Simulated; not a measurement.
What does this script print? It uses the DFT code, driven from Python.

`terms.py`
```python
"""Taking single terms out of the free energy of Li2HN."""

from dataclasses import dataclass
import warnings

import dft as az
import numpy as np


@dataclass
class RunConfig:
    occupations: str = "fixed"


cfg = RunConfig()


def main() -> None:
    warnings.simplefilter("ignore", az.DeckWarning)

    vectors = np.array([
        [-1.773195, 2.707375, 1.727571],
        [1.773195, -2.707375, 1.727571],
        [1.773195, 2.707375, -1.727571],
    ])
    xtal = (
        az.Lattice.of(vectors)
        .atom("Li", (0.805913, 0.522038, 0.283875))
        .atom("Li", (0.238163, 0.522038, 0.716125))
        .atom("H", (0.237489, 0.237489, 0.0))
        .atom("N", (0.938435, 0.938435, 0.0))
    )

    calculation = xtal.calculation().occupations(cfg.occupations).kpoints(8)
    with_term = calculation.functional("pbesol", dispersion="d4").basis(420).cutoff_correction(670).run(threads=1, pin="off").report
    without = calculation.functional("pbesol").basis(420).run(threads=1, pin="off").report
    finer = calculation.functional("pbesol").basis(670).run(threads=1, pin="off").report
    removed = az.free_energy_without(with_term, az.EnergyTerm.DISPERSION)
    print(f"dispersion term            {with_term['components']['e_disp']:.5f} eV")
    print(f"F less dispersion          {removed:.5f} eV, run without it {without['free_energy_ev']:.5f} eV")
    print(f"F less smearing term       {az.free_energy_without(without, az.EnergyTerm.SMEARING):.5f} eV")
    print(f"estimated gain to 670 eV   {with_term['cutoff_correction']['energy_ev']:.5f} eV, found {finer['free_energy_ev'] - without['free_energy_ev']:.5f} eV")


if __name__ == "__main__":
    main()
```

`python terms.py` gives:
```text
dispersion term            -0.15822 eV
F less dispersion          -802.00927 eV, run without it -802.00927 eV
F less smearing term       -802.00927 eV
estimated gain to 670 eV   -0.00926 eV, found -0.00932 eV
```

Total energies depend on the potentials; only differences at equal settings carry meaning. A total without «per atom» is that of the whole cell that was run. This cell is a computed structure, which may not be the phase found in nature. Run time: 10 s on 1 thread of Arm Neoverse V2 (shared host), peak memory 0.43 GiB.
